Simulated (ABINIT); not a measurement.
# In3Cu (Pm-3m) in ABINIT: further runs

Aim: see how the results for In3Cu move with the level of theory and the settings. Levels: PBEsol, LDA. Tasks: band structure, equation of state.

Everything below comes from runs of ABINIT 10.8.3 (patched build). Logs are shortened: lines on timing, memory, paths and dates and some standing lists are left out, and cuts for length are marked. The log counts tension as positive stress, the text compression.

## 1. The structure

Symmetry: Pm-3m, No. 221, cubic system. Conventional cell: a = 4.483 Å, b = 4.483 Å, c = 4.483 Å, α = 90.00°, β = 90.00°, γ = 90.00°. In (site symmetry 4/mmm) has 8 In at 3.17 Å and 4 Cu at 3.17 Å as nearest neighbours. Around Cu (site symmetry m-3m) lie 12 In at 3.17 Å.

The cell comes from a database or a generator and needn't be the stable form of this composition.

## 2. Band structure, PBEsol

run.abi

```
# Datasets: ground state, then fixed potential
ndtset 2

# Pseudopotentials
pp_dirpath "./"
pseudos "In.upf, Cu.upf"

# Structure
acell 8.4712019105 8.4712019105 8.4712019105
rprim
     1.0000000000     0.0000000000     0.0000000000
     0.0000000000     1.0000000000     0.0000000000
     0.0000000000     0.0000000000     1.0000000000
ntypat 2
znucl 49 29
natom 4
typat 1 1 1 2
xred
     0.5000000000     0.5000000000     0.0000000000
     0.5000000000     0.0000000000     0.5000000000
     0.0000000000     0.5000000000     0.5000000000
     0.0000000000     0.0000000000     0.0000000000

# Plane-wave basis
ecut 46.0

# Exchange and correlation
ixc -116133

# Bands and occupations
occopt 3
tsmear 0.05 eV

# SCF cycle
nstep 100

# Output
iomode 3
prtwf 0
prteig 0
prtebands 0
prtden1 1
prtvha1 1
prtvclmb1 1
prtpot1 1
prtelf1 1

# Dataset 1
kptopt1 1
ngkpt1 6 6 6
nshiftk1 1
shiftk1 0.0 0.0 0.0
nband1 35
tolvrs1 1.0e-10

# Dataset 2: bands along G-X-M-G-R-X
iscf2 -2
getden2 1
nband2 41
nbdbuf2 4
tolwfr2 1.0e-11
kptopt2 -5
ndivsm2 8
prteig2 1
prtvol2 -3
kptbounds2
     0.0000000000     0.0000000000     0.0000000000
     0.0000000000     0.5000000000     0.0000000000
     0.5000000000     0.5000000000     0.0000000000
     0.0000000000     0.0000000000     0.0000000000
     0.5000000000     0.5000000000     0.5000000000
     0.0000000000     0.5000000000     0.0000000000
```

Potentials or basis: PseudoDojo NC SR PBEsol v0.4.1 standard.

Command:

```bash
$ abinit run.abi > log 2>&1
```

run.abo:

```text
.Version 10.8.3 of ABINIT
 DATASET    1 : space group Pm -3 m (#221); Bravais cP (primitive cubic)
================================================================================
 Values of the parameters that define the memory need for DATASET  1.
     intxc =       0    ionmov =       0      iscf =       7    lmnmax =       6
     lnmax =       6     mgfft =      54  mpssoang =       3    mqgrid =    3001
     natom =       4  nloc_mem =       1    nspden =       1   nspinor =       1
    nsppol =       1      nsym =      48    n1xccc =    2501    ntypat =       2
    occopt =       3   xclevel =       2
       mpw =        9112          nfft =      157464          nkpt =          20
================================================================================
================================================================================

 DATASET    2 : space group Pm -3 m (#221); Bravais cP (primitive cubic)
================================================================================
 Values of the parameters that define the memory need for DATASET  2.
     intxc =       0    ionmov =       0      iscf =      -2    lmnmax =       6
     lnmax =       6     mgfft =      54  mpssoang =       3    mqgrid =    3001
     natom =       4  nloc_mem =       1    nspden =       1   nspinor =       1
    nsppol =       1      nsym =      48    n1xccc =    2501    ntypat =       2
    occopt =       3   xclevel =       2
       mpw =        9099          nfft =      157464          nkpt =          53
================================================================================
================================================================================

--------------------------------------------------------------------------------
------------- Echo of variables that govern the present computation ------------
--------------------------------------------------------------------------------
 -outvars: echo values of preprocessed input variables --------
            acell      8.4712019105E+00  8.4712019105E+00  8.4712019105E+00 Bohr
              amu      1.14820000E+02  6.35460000E+01
             ecut      4.60000000E+01 Hartree
           getden1          0
           getden2          1
             iscf1          7
             iscf2         -2
              ixc     -116133
           jdtset        1    2
           kptopt1          1
           kptopt2         -5
         kptrlatt        6    0    0      0    6    0      0    0    6
          kptrlen1     5.08272115E+01
          kptrlen2     3.00000000E+01
            natom           4
[... 1065 lines left out ...]

 ----iterations are completed or convergence reached----

 Mean square residual over all n,k,spin=   58.966E-13; max=  99.949E-13
 reduced coordinates (array xred) for    4 atoms
       0.500000000000      0.500000000000      0.000000000000
       0.500000000000      0.000000000000      0.500000000000
       0.000000000000      0.500000000000      0.500000000000
       0.000000000000      0.000000000000      0.000000000000

 cartesian coordinates (angstrom) at end:
    1      2.24138349847670     2.24138349847670     0.00000000000000
    2      2.24138349847670     0.00000000000000     2.24138349847670
    3      0.00000000000000     2.24138349847670     2.24138349847670
    4      0.00000000000000     0.00000000000000     0.00000000000000
 length scales=  8.471201910500  8.471201910500  8.471201910500 bohr
              =  4.482766996953  4.482766996953  4.482766996953 angstroms
 Eigenvalues (hartree) for nkpt=  53  k points:
 kpt#   1, nband= 41, wtk=  1.00000, kpt=  0.0000  0.0000  0.0000 (reduced coord)
  -3.85879   -2.29920   -2.29920   -2.29920   -0.29187   -0.29129   -0.29129   -0.29129
  -0.28294   -0.28294   -0.27437   -0.27437   -0.27437   -0.27124   -0.27124   -0.26594
  -0.26429   -0.26429   -0.26429   -0.10036    0.14625    0.14625    0.16774    0.16774
   0.16774    0.18856    0.18856    0.18856    0.22944    0.22944    0.27473    0.44214
   0.44214    0.44214    0.46440    0.46440    0.46440    0.59025    0.59123    0.59341
   0.59429
 kpt#   2, nband= 41, wtk=  1.00000, kpt=  0.0000  0.0625  0.0000 (reduced coord)
  -3.85879   -2.29920   -2.29920   -2.29920   -0.29168   -0.29125   -0.29108   -0.29108
  -0.28291   -0.28279   -0.27442   -0.27439   -0.27439   -0.27138   -0.27124   -0.26607
  -0.26458   -0.26458   -0.26429   -0.09923    0.14023    0.14663    0.16672    0.16672
   0.16774    0.17884    0.19093    0.19093    0.22945    0.24141    0.28140    0.43618
   0.43846    0.43846    0.45692    0.46194    0.46194    0.59135    0.59543    0.59974
   0.60333
 kpt#   3, nband= 41, wtk=  1.00000, kpt=  0.0000  0.1250  0.0000 (reduced coord)
  -3.85879   -2.29920   -2.29920   -2.29920   -0.29114   -0.29113   -0.29043   -0.29043
  -0.28280   -0.28233   -0.27454   -0.27443   -0.27443   -0.27181   -0.27122   -0.26644
[... 340 lines left out ...]
 kpt#  52, nband= 41, wtk=  1.00000, kpt=  0.0455  0.5000  0.0455 (reduced coord)
  -3.85879   -2.29921   -2.29920   -2.29920   -0.28989   -0.28526   -0.28134   -0.28071
  -0.28060   -0.27838   -0.27803   -0.27714   -0.27697   -0.27574   -0.27339   -0.27329
  -0.27168   -0.27045   -0.26455   -0.03820   -0.00902    0.15503    0.15658    0.15776
   0.16735    0.16892    0.22166    0.26476    0.26940    0.28587    0.28647    0.32097
   0.35007    0.36140    0.50525    0.52920    0.53440    0.56480    0.57306    0.57376
   0.63226
 kpt#  53, nband= 41, wtk=  1.00000, kpt=  0.0000  0.5000  0.0000 (reduced coord)
  -3.85879   -2.29921   -2.29920   -2.29920   -0.29009   -0.28536   -0.28138   -0.28052
  -0.28052   -0.27820   -0.27820   -0.27721   -0.27710   -0.27559   -0.27344   -0.27344
  -0.27159   -0.27047   -0.26429   -0.03938   -0.01030    0.15665    0.15665    0.15787
   0.16768    0.16888    0.22972    0.27335    0.27335    0.29108    0.29642    0.29642
   0.33962    0.34954    0.52791    0.52791    0.56294    0.56351    0.56351    0.56813
   0.62508

== END DATASET(S) ==============================================================
================================================================================

 -outvars: echo values of variables after computation  --------
            acell      8.4712019105E+00  8.4712019105E+00  8.4712019105E+00 Bohr
           etotal1    -3.8832291927E+02
            fcart1    -0.0000000000E+00 -0.0000000000E+00 -0.0000000000E+00
                      -0.0000000000E+00 -0.0000000000E+00 -0.0000000000E+00
                      -0.0000000000E+00 -0.0000000000E+00 -0.0000000000E+00
                      -0.0000000000E+00 -0.0000000000E+00 -0.0000000000E+00
           strten1     9.9064091541E-05  9.9064091541E-05  9.9064091541E-05
                       0.0000000000E+00  0.0000000000E+00  0.0000000000E+00
           xangst      2.2413834985E+00  2.2413834985E+00  0.0000000000E+00
                       2.2413834985E+00  0.0000000000E+00  2.2413834985E+00
                       0.0000000000E+00  2.2413834985E+00  2.2413834985E+00
                       0.0000000000E+00  0.0000000000E+00  0.0000000000E+00
             xred      5.0000000000E-01  5.0000000000E-01  0.0000000000E+00
                       5.0000000000E-01  0.0000000000E+00  5.0000000000E-01
                       0.0000000000E+00  5.0000000000E-01  5.0000000000E-01
                       0.0000000000E+00  0.0000000000E+00  0.0000000000E+00
 Calculation completed.
```

Run time: 17 min. Hardware: 1 thread of Arm Neoverse V1, shared host; peak memory 0.37 GiB.

Results:

- Free energy: -10566.8049 eV
- Pressure: -2.9 GPa
- Band gap on the k mesh: none (metal or under the smearing width)
- Valence electrons inside the program's atomic spheres: In 9.91; Cu 17.26

Levels at the corners of the path, in eV from the Fermi level:
```tsv
point	band 26	band 27	band 28	band 29	band 30	band 31	band 32	band 33
Γ	-1.74	-1.74	-1.74	-0.63	-0.63	0.60	5.16	5.16
X	-2.28	-0.62	0.57	0.57	1.05	1.19	1.19	2.37
M	-2.27	-2.19	-2.08	2.34	2.38	3.01	3.01	3.06
Γ	-1.74	-1.74	-1.74	-0.63	-0.63	0.60	5.16	5.16
R	-2.80	-2.24	-2.24	-1.75	-1.75	-1.75	-1.14	9.83
X	-2.28	-0.62	0.57	0.57	1.05	1.19	1.19	2.37
```

Caveat: spin-orbit coupling is left out, which moves the levels of the heavy elements.

## 3. Equation of state, LDA

run.abi

```
# Datasets: one volume each
ndtset 7
getwfk -1
scalecart1 3*0.9795861087
scalecart2 3*0.9864848297
scalecart3 3*0.9932883884
scalecart4 3*1.0000000000
scalecart5 3*1.0066227096
scalecart6 3*1.0131594038
scalecart7 3*1.0196128224

# Pseudopotentials
pp_dirpath "./"
pseudos "In.LDA_PW-JTH.xml, Cu.LDA_PW-JTH.xml"

# Structure
acell 8.4712019105 8.4712019105 8.4712019105
rprim
     1.0000000000     0.0000000000     0.0000000000
     0.0000000000     1.0000000000     0.0000000000
     0.0000000000     0.0000000000     1.0000000000
ntypat 2
znucl 49 29
natom 4
typat 1 1 1 2
xred
     0.5000000000     0.5000000000     0.0000000000
     0.5000000000     0.0000000000     0.5000000000
     0.0000000000     0.5000000000     0.5000000000
     0.0000000000     0.0000000000     0.0000000000

# Plane-wave basis
ecut 26.0
pawecutdg 48.0

# k points
kptopt 1
ngkpt 6 6 6
nshiftk 1
shiftk 0.0 0.0 0.0

# Exchange and correlation
ixc 7

# Bands and occupations
nband 35
occopt 3
tsmear 0.05 eV

# SCF cycle
nstep 100
tolvrs 1.0e-9

# Output
iomode 3
prtwf 1
prtden 0
prteig 0
prtebands 0
```

Potentials or basis: JTH PAW LDA v2.0.

Command:

```bash
$ abinit run.abi > log 2>&1
```

Run time: 12 min. Hardware: 1 thread of Arm Neoverse V1, shared host; peak memory 0.2 GiB.

It converged, with:

```
Equilibrium volume : 20.51 Å³/atom (rough: see the caveat)
Bulk modulus       : 72 GPa (rough)
```

Energy against volume, from the lowest point:
```csv
volume (Å³/atom),energy (meV/atom)
21.169,0.00
21.620,7.45
22.070,17.86
22.521,30.70
22.971,45.80
23.421,62.53
23.872,80.74
```

Caveat: pressures at fixed basis lie under the slope of the energies; the minimum lies near or beyond the end of the volumes run.
